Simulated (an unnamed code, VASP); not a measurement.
**One calculation of CuO, two programs**

The input INCAR:

```
PREC = Accurate
ENCUT = 520
EDIFF = 1E-6
ISMEAR = 0
SIGMA = 0.1
LREAL = F
LASPH = T
NELM = 100
ALGO = Normal
ISIF = 2
LWAVE = F
LCHARG = F
GGA = PE
NBANDS = 16
```

Contents of KPOINTS:

```
Automatic mesh
0
Gamma
  18 18 18
```

POSCAR

```
CuO
1.0
    0.0000000000      2.0329135488      2.0329135488
    2.0329135488      0.0000000000      2.0329135488
    2.0329135488      2.0329135488      0.0000000000
Cu O
1 1
Direct
    0.0000000000      0.0000000000      0.0000000000
    0.5000000000      0.5000000000      0.5000000000
```

Input for the unnamed code:

```yaml
crystal:
  lattice:
    - [0.0, 2.0329135488, 2.0329135488]
    - [2.0329135488, 0.0, 2.0329135488]
    - [2.0329135488, 2.0329135488, 0.0]
  atoms:
    - { symbol: Cu, position: [0.0, 0.0, 0.0] }
    - { symbol: O, position: [0.5, 0.5, 0.5] }
basis:
  ecutwfc: 420
kpoints:
  mp_grid: { grid: [18, 18, 18] }
hamiltonian:
  xc: pbe
scf:
  occupations: { method: gaussian, width: 0.1 }
output:
  forces: true
  stress: true
  eigenvalues: true
```

Alike in both runs: task single point; functional PBE; k mesh 18 × 18 × 18; occupations gaussian, width 0.1 eV; no spin polarisation.

|  | VASP | unnamed code |
| --- | --- | --- |
| version | VASP 6.6.1 | unnamed code |
| potentials or method | VASP PAW PBE potentials, release 64 (Cu, O) | scalar-relativistic, plane waves, PAW |
| plane-wave cutoff (eV) | 520 | 420 |
| valence electrons in the cell | 17 | 25 |

```tsv
	VASP	unnamed code	unnamed code less VASP
gap on the k mesh at the Fermi level (eV)	none	none	-
pressure (GPa)	31.5	30.8	-0.71
```

A gap of «none» marks a metal or a gap that the smearing closes. The two sets of potentials don't hold the same shells in valence.

Caveats: so large a pressure means that the cell lies far from this level's equilibrium, or that cutoff or potentials fall short (VASP); an odd number of electrons without spin polarisation forces a metal; a magnetic or distorted state may lie lower; the run has no spin polarisation; semilocal functionals often make such compounds metallic where correlation or magnetic order opens a gap, which also shifts bond lengths.

How long it took:

- unnamed code: 8.8 s of wall time on 1 thread (processor not recorded), started by `dft run input.yaml --threads 1 --pin off --max-ram 2560MiB --backend cpu --events-out ev --progress --plain --runs-dir out`.

Each time is that of a single run on a shared host, so it is rough. A run may also have computed things that aren't shown. The unnamed code was a development build.
